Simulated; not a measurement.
## Convergence of Pd3Au with the plane-wave cutoff

The calculation used DFT PBE, scalar-relativistic, plane waves, PAW.

```cif
data_structure
_symmetry_space_group_name_H-M 'P 1'
_symmetry_Int_Tables_number 1
_cell_length_a 3.9677
_cell_length_b 3.9677
_cell_length_c 3.9677
_cell_angle_alpha 90.000
_cell_angle_beta 90.000
_cell_angle_gamma 90.000
_cell_volume 62.46
loop_
_atom_site_label
_atom_site_type_symbol
_atom_site_fract_x
_atom_site_fract_y
_atom_site_fract_z
_atom_site_occupancy
Pd1 Pd 0.50000 0.50000 0.00000 1
Pd2 Pd 0.50000 0.00000 0.50000 1
Pd3 Pd 0.00000 0.50000 0.50000 1
Au1 Au 0.00000 0.00000 0.00000 1
```

```json
{"Γ-centred k-mesh": "10×10×10", "occupation rule": "Gaussian smearing, 0.1 eV", "spin treatment": "unpolarised", "valence charge of the PAW sets": "Pd 18, Au 19"}
```

The atoms stay fixed while the plane-wave cutoff is varied. ΔE is the energy extrapolated to zero smearing, less that of the reference run (600 eV). The cell isn't necessarily relaxed at this level. Spin–orbit coupling is left out. Pressure is positive in compression and holds a correction for the finite cutoff (Pulay stress).

(1) Tried: 200, 250, 300, 350, 420, 500, 600 eV. From which plane-wave cutoff on does the energy per atom stay within 100, 10 and 1 meV of the reference?

Results:

(1) 350 for 100 meV, 420 for 10 meV, 500 for 1 meV. The reference itself isn't shown to be converged.

```
cutoff (eV)  ΔE (meV/atom) P (GPa) plane waves at Γ
        200          11450     7.38               389
        250           1643     6.72               587
        300            166     3.05               739
        350           11.0     3.49               925
        420           2.31     3.56              1213
        500           0.38     3.54              1575
        600           0.00     3.53              2103
```

Time and hardware: 7 timed runs behind this (PBE single point; inputs of 4 atoms) needed 0.88 to 2.7 s of wall time each (median 1.7 s), on 2 threads (processor not recorded). The program was a development build.
